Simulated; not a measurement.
**All-electron card of GdPd3**

```
Gd Pd
1.0
     4.08000    0.00000    0.00000
     0.00000    4.08000    0.00000
     0.00000    0.00000    4.08000
Gd Pd
1 3
Direct
  0.00000 0.00000 0.00000
  0.00000 0.50000 0.50000
  0.50000 0.00000 0.50000
  0.50000 0.50000 0.00000
```

Atom numbers follow the list: Gd1, Pd2, Pd3, Pd4.

The geometry is COD entry 1522422, unchecked; take it as a test cell.

Semilocal functionals without a Hubbard term describe localised f shells poorly; where the shell is localised, the real material differs.

Other magnetic orders may lie lower; this is the state that the run reached.

Spin–orbit coupling is left out, though it moves levels of the heavy atoms by tenths of an eV or more.

Methods: DFT, PBE, all-electron LAPW, scalar-relativistic; DFT, PBE, PAW with the program's default frozen-core files, scalar-relativistic.

For LAPW: a Γ-centred 10×10×10 k mesh, Fermi–Dirac smearing of 0.08 eV, basis error target 1 meV/atom, spin-polarised from start moments Gd1 7 μB. PAW takes a cutoff of 420 eV at this cell. The runs share mesh, smearing and spin set-up. Values come from LAPW unless marked.

```json
{"Pressure at this cell": "6.81 GPa", "Band gap": "none: bands cross the Fermi level, a metal", "Moment of the cell": "7.07 μB", "Moments in the spheres": "Gd1 6.98, Pd2 0.01 μB", "Density of states at the Fermi level (0.2 eV bin)": "1.20 states/eV per cell", "Löwdin charges (with 0.75 e of the cell spilling out of the atomic basis, so their sizes and signs hang on that basis)": "Gd1 -1.12, Pd2 0.62 e", "Bader charges (from the PAW run)": "Gd1 +1.46, Pd2 -0.49 e", "Volume per atom": "114.6 bohr³"}
```

Of two timed runs behind this (inputs of 4 atoms), the shorter needed 99 s of wall time and the longer 8 min, on one thread (processor not recorded). The program was a development build.
